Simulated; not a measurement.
# Charge transition levels of the P on the S site in ZnS, term by term

Level of theory: DFT PBE, scalar-relativistic, plane waves, PAW. Settings: 420 eV cutoff, 2×2×2 k-mesh, shifted by half a step, Gaussian smearing of 0.01 eV, collinear spin in charge 0 alone.

Host crystal, relaxed:

```
Zn S
1.0
     0.00000    2.72115    2.72115
     2.72115    0.00000    2.72115
     2.72115    2.72115    0.00000
Zn S
1 1
Cartesian
  0.0000 0.0000 0.0000
  1.3606 1.3606 1.3606
```

The P on the S site was set at (0.250, 0.250, 0.250) of the host cell, in a supercell of 32 sites (645 Å³), relaxed at fixed cell in each charge q. The host's Kohn–Sham gap is 2.02 eV and its static dielectric constant 9.4 (mean). For each charge: the supercell's free energy over the neutral one with q electrons exchanged at the valence band top, F(q) − F(0) + qE_v; the image-charge term; and the term that aligns the potential far from the defect with the host's.

```json
{"q": "+1", "F(q) − F(0) + qE_v (eV)": "0.105", "image charge (eV)": "0.257", "alignment (eV)": "-0.161"}
{"q": "0", "F(q) − F(0) + qE_v (eV)": "0.000", "image charge (eV)": "0.000", "alignment (eV)": "0.000"}
{"q": "-1", "F(q) − F(0) + qE_v (eV)": "0.090", "image charge (eV)": "0.257", "alignment (eV)": "-0.027"}
```

Add the terms and find the levels between neighbouring charges, ε(q/q′) = [A(q′) − A(q)]/(q − q′), with and without the two corrections.

A(q): 0.201 eV for +1, 0.000 eV for 0, 0.320 eV for -1.
```json
{"level": "(+1/0)", "corrected (eV over E_v)": "-0.20", "uncorrected (eV)": "-0.11"}
{"level": "(0/-1)", "corrected (eV over E_v)": "0.32", "uncorrected (eV)": "0.09"}
```

As a check, a point charge in a simple cubic cell of this volume has q²αe²/(2εL) = 0.252 q² eV (e² = 14.40 eV Å, α = 2.837, L = 8.64 Å); the shape of the real cell can change it somewhat. The term grows as q², so it pushes donor levels down and acceptor levels up. The program doubts the alignment for q = +1, -1, so levels beside it are uncertain by about that term.

Which of these charges is lowest with the Fermi level at the valence band top, at mid-gap and at the conduction band bottom?

The line A(q) + qE_F that lies lowest gives the charge: 0 at E_F = 0.00 eV, -1 at E_F = 1.01 eV, -1 at E_F = 2.02 eV. (+1/0) falls outside this Kohn–Sham gap, so the change of charge isn't reached within it; the real gap is usually wider and may hold a localised level, while a level that comes from a carrier in the host's bands only marks the band edge and moves with it. In charge +1, 0 the cell has partly filled levels, from a carrier spread over the host's bands, a defect level that the small cell broadens into a band, or a degenerate defect level that the symmetric start can't split, so the levels beside it are doubtful. In charge +1 the extra carrier may sit in the host's bands, sampled away from their edge; a term of -0.20 eV would put the level beside it at that edge (it also undoes corrections that don't apply to a spread carrier) and isn't included above. Charges beyond those computed could lie lower near the band edges.

The neutral defect forms at 2.51 eV with atoms taken from and returned to the elements. What are the formation energies at those three Fermi levels, and what share of sites would hold the defect at 1200 K with E_F at mid-gap, if the host still stood at that temperature?

E_f = E_f(0) + A(q) + qE_F = 2.51, 1.82, 0.81 eV. In the dilute limit the share is exp(−E_f/k_BT) = exp(−1.817/0.1034) = 2.3×10⁻⁸, leaving out degeneracy and vibrational entropy. Both elements stand at their elemental potentials, a limit that the host or competing compounds often put out of reach. The small cell and the narrow Kohn–Sham gap leave errors of tenths of an eV or more, which change the share by orders of magnitude.

Cost: 7 of the runs behind this (inputs of 2 to 32 atoms) took 5.6 to 75 s of wall time each (median 25 s), on 1 to 10 threads of various Arm Neoverse and Intel Xeon processors (where recorded). For example: PBE single point, 16 s on 4 threads; PBE relaxation (3 runs), 45 to 75 s each on 4 threads. Launch command of the longest: `dft run input.yaml --threads 4 --pin off --max-ram 6144MiB --backend cpu --events-out ev --progress --plain --runs-dir out`. This isn't a like-for-like benchmark. Some machines were shared, so the times are rough. The program was a development build.
